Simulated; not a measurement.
YHg2, DFT, PBEsol, all-electron PAW with datasets made for the crystal, scalar-relativistic, run on 1 thread of Arm Neoverse V1 on a shared host.

The cell is COD entry 1522355, as deposited and not checked against the literature; nothing was relaxed. The listed cell was then made from it by scaling, straining or moving an atom.

Command: `dft run input.yaml --threads 1 --pin off --max-ram 4096MiB --backend cpu --events-out ev --progress --plain --runs-dir out`

```yaml
crystal:
  lattice:
    - [4.7710012118, 0.0477100121, 0.0477100121]
    - [-2.3441825234, 4.1079532448, 0.0174630764]
    - [0.03536, 0.03536, 3.536]
  atoms:
    - { symbol: "Y", position: [0.0, 0.0, 0.0] }
    - { symbol: Hg, position: [0.3333333333, 0.6666666667, 0.5] }
    - { symbol: Hg, position: [0.6666666667, 0.3333333333, 0.5] }
kpoints:
  mp_grid: { grid: [10, 10, 12] }
scf:
  occupations: { method: fermi_dirac, width: 0.03 }
hamiltonian:
  xc: pbesol
  pseudopotentials: { kind: all_electron, datasets: crystal }
output:
  forces: true
  stress: true
  eigenvalues: true
  efg: { contact_densities: true }
```

(1) How large is the problem that the program sets up?

(2) Estimate the wall time and the peak memory.

(3) And the same cell and mesh by PAW with the default files, asked for forces, stress, eigenvalues, efg, on the same hardware?

## Answers

(1) 604 irreducible k-points, 673 plane waves at Γ, 23 bands.

(2) 2.6 min of wall time for 9 SCF iterations, with a peak of 1.9 GiB. Times on shared machines scatter by tens of per cent.

(3) 64 s, peak memory 1.1 GiB.
